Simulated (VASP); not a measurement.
Set up this calculation in VASP 6.6.1, as the native input.

| Quantity | Value |
| --- | --- |
| Task | relaxation of cell and atoms |
| Functional | optB86b-vdW |
| Potentials or basis | VASP PAW PBE potentials, release 64 (Cu, O) |
| Cutoff | 600 eV |
| k mesh | 6 × 6 × 6 |
| Occupations | fermi-dirac, width 0.05 eV |
| Spin | no spin polarisation |
| Further INCAR settings | ALGO = Normal; EDIFF = 1e-07; IBRION = 2; EDIFFG = -0.005; NSW = 60; ISIF = 3 |

The structure of Cu2O (Cuprite) lies in POSCAR:

```
Cu2O
1.0
    4.2600000000      0.0000000000      0.0000000000
    0.0000000000      4.2600000000      0.0000000000
    0.0000000000      0.0000000000      4.2600000000
Cu O
4 2
Direct
    0.7500000000      0.2500000000      0.7500000000
    0.7500000000      0.7500000000      0.2500000000
    0.2500000000      0.7500000000      0.7500000000
    0.2500000000      0.2500000000      0.2500000000
    0.5000000000      0.5000000000      0.5000000000
    0.0000000000      0.0000000000      0.0000000000
```

The input as run:

INCAR

```
PREC = Accurate ; ENCUT = 600
EDIFF = 1E-7 ; ISMEAR = -1
SIGMA = 0.05 ; LREAL = False
LASPH = True ; NELM = 100
ALGO = Normal ; ISIF = 3
LWAVE = False ; LCHARG = False
GGA = MK ; LUSE_VDW = True
AGGAC = 0.0 ; PARAM1 = 0.1234
PARAM2 = 1.0 ; IBRION = 2
NSW = 60 ; EDIFFG = -0.005
```

KPOINTS

```
Automatic mesh
0
Gamma
  6 6 6
```

Potentials or basis: VASP PAW PBE potentials, release 64 (Cu, O).

Command:

```sh
$ cat potpaw_PBE.64/Cu/POTCAR potpaw_PBE.64/O/POTCAR > POTCAR
$ mpirun -np 1 vasp_std > vasp.out
```

It gave:

| Item | Value |
| --- | --- |
| Relaxed volume | 12.99 Å³/atom |
| Relaxed cell | a = 4.271 Å, b = 4.271 Å, c = 4.271 Å, α = 90.00°, β = 90.00°, γ = 90.00° |
| Space group after relaxing (to 0.05 Å) | Pn-3m (No. 224) |
| Energy gained by relaxing | 0.3 meV/atom |
| Ionic steps | 3 |
| Pressure after relaxing | 0.0 GPa |
| Band gap on the k mesh | 0.57 eV, direct |

Caveat: the PAW data sets were made with another functional, which shifts forces and pressure a little.

It took 5.9 min on 1 thread of Intel(R) Xeon(R) Platinum 8375C CPU @ 2.90GHz (Ice Lake) (shared host), peak memory 0.49 GiB.
